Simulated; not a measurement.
## One atom moved along a line in ScAl

All numbers below come from DFT r2SCAN, scalar-relativistic, plane waves, PAW. Cutoff 500 eV, Γ-centred 12×12×12 k-points, Gaussian smearing of 0.15 eV. No spin polarisation. Energies are free energies at this smearing, counted from the undisturbed cell; pressure is positive in compression.

The starting cell (relaxed at this level; with this scan's settings it stands at 0.1 GPa; it needn't be the usual structure):

```
CELL_PARAMETERS angstrom
-3.36910 3.36910 3.36910
3.36910 -3.36910 3.36910
3.36910 3.36910 -3.36910
ATOMIC_POSITIONS crystal
Sc 0.50000 0.50000 0.50000
Sc 0.00000 0.00000 0.50000
Sc 0.00000 0.50000 0.00000
Sc 0.50000 0.00000 0.00000
Al 0.50000 0.00000 0.50000
Al 0.00000 0.50000 0.50000
Al 0.00000 0.00000 0.00000
Al 0.50000 0.50000 0.00000
```

Atom 5 (Al) is moved by x along the Cartesian unit vector (0.000, 1.000, 0.000); the cell and all other atoms stay fixed. The cell is metallic on the mesh throughout.

Task: Over the sampled range (-0.2000 to 0.1800), is the undisturbed cell the lowest point?

Result: Yes, every other sampled point lies higher.

The scan:

| x (Å) | ΔE (meV/cell) |
| --- | --- |
| -0.2000 | 123.7 |
| -0.1200 | 44.8 |
| -0.0400 | 5.0 |
| 0.0000 | 0.0 |
| 0.0800 | 20.0 |
| 0.1400 | 60.9 |
| 0.1600 | 79.4 |
| 0.1800 | 100.4 |

Run times: 8 of the runs behind this (r2SCAN single point; inputs of 8 atoms) took 17 to 52 s of wall time each (median 43 s), on one thread of AMD EPYC 9R45 (Zen 5). Launch command: `dft run input.yaml --threads 1 --pin off --max-ram 2560MiB --backend cpu --events-out ev --progress --plain --runs-dir out`. The hosts were shared, so the times are rough. The program was a development build.
